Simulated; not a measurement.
**Is this Sr₂HfO₄ structure stable?**

It was relaxed at this level from a Materials Project cell.

The calculation used DFT PBE, scalar-relativistic, plane waves, PAW. Plane waves to 420 eV, an 8×8×8 mesh through Γ for the 7-atom cell and 0.02 eV Gaussian smearing; no spin polarisation.

```
CELL_PARAMETERS angstrom
-2.06328 2.06328 6.40394
2.06328 -2.06328 6.40394
2.06328 2.06328 -6.40394
ATOMIC_POSITIONS crystal
Sr 0.64773 0.64773 0.00000
Sr 0.35227 0.35227 0.00000
Hf 0.00000 0.00000 0.00000
O 0.50000 0.00000 0.50000
O 0.00000 0.50000 0.50000
O 0.83529 0.83529 0.00000
O 0.16471 0.16471 0.00000
```

Energies over the elements count from the elements' standard structures at the same level (O₂ as a molecule), with no fitted energy shifts.

Question: These tests were run: energy against the elements; elastic tensor. What do they show?

Answer:

```json
{"test": "energy against the elements", "result": "−3.133 eV/atom"}
{"test": "elastic tensor", "result": "least eigenvalue 56 GPa"}
```

It fails none of these tests. Competing phases weren't compared here. Phonons away from Γ weren't computed.

These runs have no spin–orbit coupling, which can matter for Hf. The run for the elastic tensor used an 8×8×8 k mesh.

Wall times with 7 atoms in the input, where recorded: PBE single point, 10 s; PBE cell relaxation (2 runs), 63 to 95 s each; PBE elastic-constant run, 22 min. They ran on one thread of Arm Neoverse V1. This isn't a like-for-like benchmark. The hosts were shared with other jobs. The program was a development build.
